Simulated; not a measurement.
The system is MgSe.

```
Se Mg
1.0
     0.00000    2.72550    2.72550
     2.72550    0.00000    2.72550
     2.72550    2.72550    0.00000
Se Mg
1 1
Direct
  0.50000 0.50000 0.50000
  0.00000 0.00000 0.00000
```

| Property | Result |
| --- | --- |
| Program | unnamed code |
| Task | relaxation of cell and atoms |
| Functional | revPBE |
| Potentials or basis | built-in PAW |
| Cutoff | 420 eV (not typed: the program's choice for these potentials) |
| k mesh | 8 × 8 × 8 |
| Occupations | fermi-dirac, width 0.05 eV |
| Spin | no spin polarisation |

At the start: volume 20.25 Å³/atom.

Q: How do energy, volume and symmetry change on relaxing?

A: It ends after 5 steps and the volume is 21.39 Å³/atom (+5.6 %); space group Fm-3m (No. 225, to 0.05 Å).

The path:
```tsv
step	energy change (eV)	largest force (eV/Å)	volume (Å³)
1	0.0000	0.0000	40.49
2	-0.0229	0.0000	43.24
3	-0.0239	0.0000	42.81
4	-0.0239	0.0000	42.77
5	-0.0239	0.0000	42.77
```

Final structure:
```yaml
crystal:
  lattice:
    - [0.00000, 2.77578, 2.77578]
    - [2.77578, 0.00000, 2.77578]
    - [2.77578, 2.77578, 0.00000]
  atoms:
    - { symbol: Se, position: [0.50000, 0.50000, 0.50000] }
    - { symbol: Mg, position: [0.00000, 0.00000, 0.00000] }
```

Caveat: the plane-wave basis is chosen anew once the cell has moved, so the energies of steps on either side of that aren't comparable; the PAW data sets come from PBE, with cores solved anew for the run's functional, which leaves a small shift of forces and pressure.

The revPBE cell relaxation behind this (2 atoms in its input) took 4.8 s (wall time) on 2 threads of Arm Neoverse V1, with a peak memory of 0.21 GiB. Launch command: `dft run input.yaml --threads 2 --pin off --max-ram 5632MiB --backend cpu --events-out ev --progress --plain --runs-dir out`. The host was shared with other jobs. The program was a development build.
